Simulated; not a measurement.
# Pd (P6_3/mmc): a series of runs

Runs on Pd. Level: LDA. Tasks: single point, equation of state.

Program: an electronic-structure code. These are calculated values, not measurements. Logs are shortened: lines on timing, memory, paths and dates and some standing lists are left out, and cuts for length are marked.

### 1 The crystal as given

It takes space group P6_3/mmc (No. 194, hexagonal). The conventional cell has a = 2.784 Å, b = 2.784 Å, c = 4.629 Å, α = 90.00°, β = 90.00°, γ = 120.00°. Pd (site symmetry -6m2) has 12 Pd at 2.78 to 2.82 Å as nearest neighbours.

This isn't the form of Pd at room conditions, which is fcc.

### 2 Single point, LDA, 14.60 Å³/atom (volume scaled by 0.94)

File input.yaml:

```yaml
crystal:
  lattice:
    - [2.7268396102, 0.0, 0.0]
    - [-1.3634198051, 2.3615123745, 0.0]
    - [0.0, 0.0, 4.5343992815]
  atoms:
    - { symbol: Pd, position: [0.3333333333, 0.6666666667, 0.25] }
    - { symbol: Pd, position: [0.6666666667, 0.3333333333, 0.75] }
hamiltonian:
  xc: lda
  pseudopotentials: { kind: paw }
kpoints:
  mp_grid: { grid: [11, 11, 6] }
scf:
  occupations: { method: fermi_dirac, width: 0.05 }
output:
  forces: true
  stress: true
  eigenvalues: true
```

Potentials or basis: built-in PAW.

Run with:

```console
$ dft run input.yaml --threads 2 --pin off --max-ram 5632MiB --backend cpu --events-out ev --progress --plain --runs-dir out
```

The log of the run:

```text
Warning: RAYON_NUM_THREADS=2 ignored (pool sized by the plan → 2); use --threads N
Engine: dft, x86_64-unknown-linux-gnu
Pseudopotentials: kind: paw
Pseudopotential: Pd, paw, valence charge 18, recommended cutoff 420 eV (normal), Pd.paw
Functional definition: SPW92
  exchange = slater_x
  correlation = pw_c
Crystal: 2 atoms, lattice volume = 29.199 Å³
Basis set: ecut = 420 eV, 573 PW (Γ)
Bands: 22, of which v1, the nominal top of the filled ones, is band 18 counted from 1 (17 counted from 0)
Symmetry: 24 space group operations
Space group: P63/mmc (ITA 194), of the structure as read, at distance tolerance 3.1e-5 Å
k-points: 64 of 726
Non-local potential: Pd, projectors of the file, l = 0: 2, l = 1: 2, l = 2: 2, l = 3: 1
PAW form: soft (Blöchl's): semilocal exchange-correlation on the pseudo side does not see the compensation charge
PAW frozen core: Pd, regenerated for the run's functional, and the local potential with it (the file was generated under x = pbe(κ = 0.804, μ = 0.2195149727645171), c = pbe(β = 0.06672455060314922))
PAW one-centre angular grid: Pd, 590 points (default); XC on 64 Gauss nodes
Initial density: superposition of atomic densities (neutral atoms: chi_scale 0, normalization atom), corrected by the library's trained network
Initial wavefunctions: pseudopotential atomic-orbital guess
Functional: x = slater, c = lda
SCF iter   1: F=—  HF=-13689.094524 eV  |F-HF|=—  |Δ(HF+E_count)|=         —  Δρ=1.35e-2  dr2=3.84e-2  ethr=1.77e-3  ⟨swp⟩=5.8  Hψ=6397  notcnv=0
preconditioner: auto → Kerker (q_TF=auto, 2.825 Å⁻¹)  [metal: Δε(μ)=0.011 eV  Ē_g=9.476 eV  σ=0.050 eV  W_gap=0.05  n_scr=10 (ndim 8)  ℏωp=30.7 eV  f_vac=0.000  D(μ)=5.57/eV (n_scr^D=98)]
SCF iter   2: F=—  HF=-13689.085911 eV  |F-HF|=—  |Δ(HF+E_count)|=   8.61e-3  Δρ=5.55e-3  dr2=6.13e-3  ethr=1.07e-4  ⟨swp⟩=2.3  Hψ=2327  notcnv=0
SCF iter   3: F=—  HF=-13689.084120 eV  |F-HF|=—  |Δ(HF+E_count)|=   1.79e-3  Δρ=9.31e-4  dr2=1.36e-4  ethr=1.70e-5  ⟨swp⟩=2.1  Hψ=1820  notcnv=0
SCF iter   4: F=—  HF=-13689.084087 eV  |F-HF|=—  |Δ(HF+E_count)|=   3.38e-5  Δρ=1.40e-4  dr2=2.81e-6  ethr=3.77e-7  ⟨swp⟩=2.2  Hψ=1863  notcnv=0
SCF iter   5: F=—  HF=-13689.084089 eV  |F-HF|=—  |Δ(HF+E_count)|=   2.75e-6  Δρ=3.35e-5  dr2=2.04e-7  ethr=7.80e-9  ⟨swp⟩=1.6  Hψ=1836  notcnv=0
SCF iter   6: F=-13689.084089 eV  HF=-13689.084089 eV  |F-HF|=4.87e-9  |Δ(HF+E_count)|=   1.26e-8  Δρ=9.32e-6  dr2=1.85e-8  ethr=2.78e-10  ⟨swp⟩=3.9  Hψ=4285  notcnv=0
SCF 1 converged in 6 iterations: F = -13689.084089 eV  dr2 = 1.85e-8
SCF converged after 6 iterations
Free energy (F): -13689.084089 eV
Harris-Foulkes:  -13689.084089 eV  (|F-HF|=4.87e-9)
Internal energy: -13689.039489 eV  (E = F + TS)
E sigma→0 (E₀):  -13689.061789 eV
Entropy (-TS):   -0.044601 eV (-22.300 meV/atom)
Fermi energy:    19.750308 eV
--- Per-component energies (eV) ---
  E_band       = -275.543836
  E_kinetic    = 1027.073014
  E_local      = -3476.541061  (includes V_loc(G=0)·N_el)
  E_nonlocal   = 445.764542
  E_hartree    = 1407.236481
  E_xc         = -335.536996
  E_vxc        = -422.894764  (∫ρ·V_xc dr)
  E_paw        = -7245.382828  (= ΣΔE_a)
  E_vpaw       = -663.423571  (= ΣTr[D̂ρ^β])
  E_aug_tail   = 0.000421  (compensation charges beyond the density's cutoff)
  E_ewald      = -5513.014530
  E_core_change = 1.361468  (= ΣΔE_core)
  E_smearing   = -0.044601  (= −TS)
  E_closure    = -0.000000  (closes the sum)
  Σ components = -13689.084089   (vs F -13689.084089, Δ=0.00e0)
--- Forces (eV/Å), atoms counted from 1 ---
  atom   1  Pd     0.00000000     0.00000000     0.00000000
  atom   2  Pd    -0.00000000    -0.00000000     0.00000000
  max |Σ_I F_I| component: 0.00e0 eV/Å
--- Stress (GPa, compression-positive) ---
       -5.789522       0.000000       0.000000
       -0.000000      -5.789522       0.000000
        0.000000       0.000000      -5.184338
  P = ⅓ Tr σ = -5.5878 GPa (-55.878 kbar)
--- Band table (eV; the first three rows and the last of 64) ---
  k-point 0: bands = ["-64.2721", "-64.2188", "-30.1939", "-29.8886", "-29.8886", "-29.8331", "-29.8331", "-29.7830", "12.3870", "14.2818", "16.7101", "16.9202", "16.9202", "17.2870", "17.2870", "18.0094", "18.0094", "19.4994", "19.4994", "20.4874", "26.7332", "36.7364"]
  k-point 1: bands = ["-64.2686", "-64.2224", "-30.1669", "-29.8849", "-29.8849", "-29.8368", "-29.8368", "-29.8110", "12.6327", "14.3226", "16.6428", "16.8649", "16.8649", "17.2084", "17.2084", "18.1963", "18.1963", "19.4657", "19.4657", "19.4994", "28.0888", "36.3044"]
  k-point 2: bands = ["-64.2588", "-64.2322", "-30.0927", "-29.8873", "-29.8747", "-29.8747", "-29.8470", "-29.8470", "13.2971", "14.3556", "16.5337", "16.8161", "16.8161", "17.0333", "17.0333", "17.8408", "18.6023", "18.6023", "19.3220", "19.3220", "30.8729", "35.6362"]
  k-point 63: bands = ["-64.1989", "-64.1989", "-30.1783", "-30.1783", "-30.0861", "-30.0861", "-29.8810", "-29.8810", "15.3937", "15.3937", "16.0468", "16.0468", "16.8635", "16.8635", "17.9551", "17.9551", "19.5823", "19.5823", "26.0591", "26.0591", "28.4883", "28.4883"]
```

Wall time 5.7 s (2 threads of Intel Xeon at 2.50GHz (Skylake/Cascade Lake), shared host); peak memory 0.32 GiB.

Results:

```
Free energy            : -13689.0841 eV
Pressure               : -5.6 GPa
Band gap on the k mesh : none (metal or under the smearing width)
```

Caveat: the PAW data sets come from PBE, with cores solved anew for the run's functional, which leaves a small shift of forces and pressure.

### 3 Single point, LDA, 14.91 Å³/atom (volume scaled by 0.96)

Changes to input.yaml since step 2:

```diff
@@ -2,5 +2,5 @@
   lattice:
-    - [2.7268396102, 0.0, 0.0]
-    - [-1.3634198051, 2.3615123745, 0.0]
-    - [0.0, 0.0, 4.5343992815]
+    - [2.7460433387, 0.0, 0.0]
+    - [-1.3730216694, 2.3781432912, 0.0]
+    - [0.0, 0.0, 4.566332723]
   atoms:
```

Potentials or basis: built-in PAW.

Run with:

```console
$ dft run input.yaml --threads 2 --pin off --max-ram 5632MiB --backend cpu --events-out ev --progress --plain --runs-dir out
```

Wall time 5.5 s (2 threads of Intel Xeon at 2.50GHz (Skylake/Cascade Lake), shared host); peak memory 0.32 GiB.

It converged, with:

- Free energy: -13689.0548 eV
- Pressure: -9.4 GPa
- Band gap on the k mesh: none (metal or under the smearing width)

Caveat: the PAW data sets come from PBE, with cores solved anew for the run's functional, which leaves a small shift of forces and pressure.

### 4 Single point, LDA, 15.22 Å³/atom (volume scaled by 0.98)

Changes to input.yaml since step 3:

```diff
@@ -2,5 +2,5 @@
   lattice:
-    - [2.7460433387, 0.0, 0.0]
-    - [-1.3730216694, 2.3781432912, 0.0]
-    - [0.0, 0.0, 4.566332723]
+    - [2.7649821671, 0.0, 0.0]
+    - [-1.3824910836, 2.3945447978, 0.0]
+    - [0.0, 0.0, 4.597825668]
   atoms:
```

Run with:

```console
$ dft run input.yaml --threads 2 --pin off --max-ram 5632MiB --backend cpu --events-out ev --progress --plain --runs-dir out
```

Wall time 5.9 s (2 threads of Intel Xeon at 2.50GHz (Skylake/Cascade Lake), shared host); peak memory 0.32 GiB.

It converged, with:

```yaml
Free_energy: -13689.0116 eV
Pressure: -12.8 GPa
Band_gap_on_the_k_mesh: none (metal or under the smearing width)
```

Caveat: the PAW data sets come from PBE, with cores solved anew for the run's functional, which leaves a small shift of forces and pressure.

### 5 Single point, LDA, 15.53 Å³/atom

Changes to input.yaml since step 4:

```diff
@@ -2,5 +2,5 @@
   lattice:
-    - [2.7649821671, 0.0, 0.0]
-    - [-1.3824910836, 2.3945447978, 0.0]
-    - [0.0, 0.0, 4.597825668]
+    - [2.7836650458, 0.0, 0.0]
+    - [-1.3918325229, 2.4107246453, 0.0]
+    - [0.0, 0.0, 4.628893]
   atoms:
```

Run with:

```console
$ dft run input.yaml --threads 2 --pin off --max-ram 5632MiB --backend cpu --events-out ev --progress --plain --runs-dir out
```

Wall time 5.3 s (2 threads of Intel Xeon at 2.50GHz (Skylake/Cascade Lake), shared host); peak memory 0.32 GiB.

The run converged. Its results:

| Item | Value |
| --- | --- |
| Free energy | -13688.9563 eV |
| Pressure | -15.6 GPa |
| Band gap on the k mesh | none (metal or under the smearing width) |

Caveat: the PAW data sets come from PBE, with cores solved anew for the run's functional, which leaves a small shift of forces and pressure.

### 6 Single point, LDA, 15.84 Å³/atom (volume scaled by 1.02)

Changes to input.yaml since step 5:

```diff
@@ -2,5 +2,5 @@
   lattice:
-    - [2.7836650458, 0.0, 0.0]
-    - [-1.3918325229, 2.4107246453, 0.0]
-    - [0.0, 0.0, 4.628893]
+    - [2.8021004509, 0.0, 0.0]
+    - [-1.4010502255, 2.4266901745, 0.0]
+    - [0.0, 0.0, 4.6595488139]
   atoms:
```

Potentials or basis: built-in PAW.

Run with:

```console
$ dft run input.yaml --threads 2 --pin off --max-ram 5632MiB --backend cpu --events-out ev --progress --plain --runs-dir out
```

It took 6.1 s on 2 threads of Intel Xeon at 2.50GHz (Skylake/Cascade Lake), shared host; peak memory 0.32 GiB.

The run converged. Its results:

```
Free energy            : -13688.8907 eV
Pressure               : -18.1 GPa
Band gap on the k mesh : none (metal or under the smearing width)
```

Caveat: the PAW data sets come from PBE, with cores solved anew for the run's functional, which leaves a small shift of forces and pressure.

### 7 Single point, LDA, 16.15 Å³/atom (volume scaled by 1.04)

Changes to input.yaml since step 6:

```diff
@@ -2,5 +2,5 @@
   lattice:
-    - [2.8021004509, 0.0, 0.0]
-    - [-1.4010502255, 2.4266901745, 0.0]
-    - [0.0, 0.0, 4.6595488139]
+    - [2.8202964182, 0.0, 0.0]
+    - [-1.4101482091, 2.4424483444, 0.0]
+    - [0.0, 0.0, 4.6898064722]
   atoms:
```

Run with:

```console
$ dft run input.yaml --threads 2 --pin off --max-ram 5632MiB --backend cpu --events-out ev --progress --plain --runs-dir out
```

Wall time 6.5 s (2 threads of Intel Xeon at 2.50GHz (Skylake/Cascade Lake), shared host); peak memory 0.32 GiB.

It converged, with:

```
Free energy            : -13688.8162 eV
Pressure               : -20.3 GPa
Band gap on the k mesh : none (metal or under the smearing width)
```

Caveat: the PAW data sets come from PBE, with cores solved anew for the run's functional, which leaves a small shift of forces and pressure.

### 8 Single point, LDA, 16.46 Å³/atom (volume scaled by 1.06)

Changes to input.yaml since step 7:

```diff
@@ -2,5 +2,5 @@
   lattice:
-    - [2.8202964182, 0.0, 0.0]
-    - [-1.4101482091, 2.4424483444, 0.0]
-    - [0.0, 0.0, 4.6898064722]
+    - [2.838260574, 0.0, 0.0]
+    - [-1.419130287, 2.4580057597, 0.0]
+    - [0.0, 0.0, 4.7196786564]
   atoms:
```

Run with:

```console
$ dft run input.yaml --threads 2 --pin off --max-ram 5632MiB --backend cpu --events-out ev --progress --plain --runs-dir out
```

It took 6.9 s on 2 threads of Intel Xeon at 2.50GHz (Skylake/Cascade Lake), shared host; peak memory 0.32 GiB.

Results (log left out):

```
Free energy            : -13688.7340 eV
Pressure               : -22.1 GPa
Band gap on the k mesh : none (metal or under the smearing width)
```

Caveat: the PAW data sets come from PBE, with cores solved anew for the run's functional, which leaves a small shift of forces and pressure.

### 9 Equation of state, LDA

Potentials or basis: built-in PAW.

This step only gathers the single runs of the series.

Results:

```yaml
Equilibrium_volume: "14.22 Å³/atom (rough: see the caveat)"
Bulk_modulus_at_fixed_shape_and_positions: 226 GPa (rough)
```

Energy against volume, from the lowest point:
```csv
volume (Å³/atom),energy (meV/atom)
14.600,0.00
14.910,14.66
15.221,36.26
15.531,63.89
15.842,96.69
16.153,133.96
16.463,175.04
```

Caveat: the minimum lies near or beyond the end of the volumes run; the cell was scaled at fixed shape and fractional positions, which overstates the stiffness of a crystal with free parameters, most of all of layers and chains.
